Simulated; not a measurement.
**Structures of Ca3PbO: which is lowest?**

Plane-wave DFT with scalar-relativistic PAW potentials, cutoff 420 eV, Γ-centred meshes chosen by cell and gap, Gaussian smearing with energies taken to zero width. Every cell was relaxed (cell and atoms) in a run of its own, within the symmetry of its start. Functional: PBE.

Relaxed structures (starts from databases or built by putting these elements on another compound's sites):
A. Pm-3m, 5 atoms in the computed cell, a = 4.873 Å; sites (symmetry × multiplicity) Ca 4/mm.m × 3, Pb m-3m × 1, O m-3m × 1; start: database
B. R-3c, 10 atoms in the computed cell, a = 7.132 Å, c = 23.777 Å; sites (symmetry × multiplicity) Ca .2 × 18, Pb -3. × 6, O 32 × 6; start: built

Task: Rank them by energy. Could pressure change the order?

Result:
| structure | group | E − E(lowest) (meV/atom) | V (Å³/atom) | gap on mesh (eV) |
| --- | --- | --- | --- | --- |
| A | Pm-3m | 0.0 | 23.14 | 0.00 |
| B | R-3c | 287 | 34.91 | 0.00 |

A is lowest, 287 meV/atom under B. The lowest is also the densest of these, so pressure wouldn't bring one of the others in at first order. Other structures may lie lower than all of these, and vibrations aren't counted.

Spin-orbit coupling is left out, which matters for the bands of heavy elements. For Tl, Pb and Bi spin-orbit coupling shifts energies too.

Run times: of two timed runs behind this (PBE cell relaxation; inputs of 5 to 10 atoms), the shorter needed 35 s of wall time and the longer 2.9 min, on one thread of Arm Neoverse V1 or Arm Neoverse V2. Launch command: `dft run input.yaml --threads 1 --pin off --max-ram 2560MiB --backend cpu --events-out ev --progress --plain --runs-dir out`. The hosts were shared, and the program was a development build.
